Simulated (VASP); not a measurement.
NaTiO2 under changes of volume

One of the cells (10.825 Å³/atom); the others are scaled copies at fixed shape and fractional positions:

```xyz
4
Lattice="1.5166 0.8756 5.4348 -1.5166 0.8756 5.4348 0.0000 -1.7512 5.4348" Properties=species:S:1:pos:R:3 pbc="T T T"
Ti    0.0000    0.0000    8.1522
Na    0.0000    0.0000    0.0000
O     0.0000    0.0000    3.8510
O     0.0000    0.0000   12.4534
```

The cell comes from a database or a generator and needn't be the stable form of this composition.

* Program: VASP 6.6.1
* Functional: PBEsol
* Potentials or basis: VASP PAW PBE potentials, release 64 (Ti_sv, Na_pv, O)
* Cutoff: 520 eV
* k mesh: 10 × 10 × 10
* Occupations: fermi-dirac, width 0.05 eV
* Spin: no spin polarisation

| volume (Å³/atom) | energy over the lowest point (meV/atom) | pressure (GPa) | largest force (eV/Å) |
| --- | --- | --- | --- |
| 9.976 | 10.13 | 7.7 | 0.606 |
| 10.188 | 2.50 | 3.6 | 0.385 |
| 10.401 | 0.00 | -0.1 | 0.181 |
| 10.825 | 8.35 | -6.3 | 0.182 |
| 11.038 | ? | ? | ? |
| 11.250 | 31.55 | -11.3 | 0.493 |

Question: What does the run at 11.038 Å³/atom give?

Answer: Energy over the lowest point 18.30 meV/atom; pressure -8.9 GPa; largest force 0.344 eV/Å.

Worked out: A Birch-Murnaghan fit of order 3 (a polynomial in V^(-2/3)) to the other rows has its minimum at 10.41 Å³/atom with B0 = V·E''(V) = 170 GPa and B' = 4.4 at fixed shape and positions, which overstates the stiffness. It gives 18.32 meV/atom at 11.038 Å³/atom, against the run's 18.30, and -dE/dV = -8.8 GPa, against -8.9.

Energies are extrapolated to zero smearing.

Caveats: the PAW data sets were made with another functional, which shifts forces and pressure a little; an odd number of electrons without spin polarisation forces a metal; a magnetic or distorted state may lie lower.

Run times: 6 timed runs behind this (PBEsol equation of state; inputs of 4 atoms) took 2.1 to 2.9 min of wall time each (median 2.2 min), on one MPI rank of Intel Xeon 6975P-C (Granite Rapids). Launch command: `mpirun -np 1 vasp_std > vasp.out`. The hosts were shared with other jobs, which can slow a run.
